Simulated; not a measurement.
Crystal: TlBiSe2.

```
Bi Tl Se
1.0
     2.14116    1.23620    7.58498
    -2.14116    1.23620    7.58498
     0.00000   -2.47240    7.58498
Bi Tl Se
1 1 2
Direct
  0.00000 0.00000 0.00000
  0.50000 0.50000 0.50000
  0.26120 0.26120 0.26120
  0.73880 0.73880 0.73880
```

The cell comes from a database or a generator and needn't be the stable form of this composition.

* Program: an electronic-structure code
* Task: relaxation of cell and atoms
* Functional: RPBE
* Potentials or basis: built-in PAW
* Cutoff: 420 eV (not typed: the program's choice for these potentials)
* k mesh: 7 × 7 × 7
* Occupations: fermi-dirac, width 0.05 eV
* Spin: no spin polarisation

At the start: volume 30.12 Å³/atom.

Question: How do energy, volume and symmetry change on relaxing?

Answer: It ends after 6 steps and the volume is 32.36 Å³/atom (+7.5 %); space group R-3m (No. 166, to 0.05 Å).

The path:
| step | energy change (eV) | largest force (eV/Å) | volume (Å³) |
| --- | --- | --- | --- |
| 1 | 0.0000 | 0.0887 | 120.46 |
| 2 | -0.0439 | 0.3406 | 130.06 |
| 3 | -0.0656 | 0.0318 | 129.89 |
| 4 | -0.0678 | 0.0020 | 129.36 |
| 5 | -0.0681 | 0.0022 | 129.46 |
| 6 | -0.0692 | 0.0024 | 129.46 |

Final structure:
```
Bi Tl Se
1.0
     2.18568    1.26190    7.82290
    -2.18568    1.26190    7.82290
     0.00000   -2.52380    7.82290
Bi Tl Se
1 1 2
Direct
  0.00000 0.00000 0.00000
  0.50000 0.50000 0.50000
  0.26297 0.26297 0.26297
  0.73703 0.73703 0.73703
```

Caveat: the plane-wave basis is chosen anew once the cell has moved, so the energies of steps on either side of that aren't comparable; the PAW data sets come from PBE, with cores solved anew for the run's functional, which leaves a small shift of forces and pressure.

The RPBE cell relaxation behind this (4 atoms in its input) took 60 s of wall time on 2 threads of AMD EPYC (Zen 3), with a peak memory of 0.55 GiB. The command was `dft run input.yaml --threads 2 --pin off --max-ram 5632MiB --backend cpu --events-out ev --progress --plain --runs-dir out`. The host was shared, and the program was a development build.
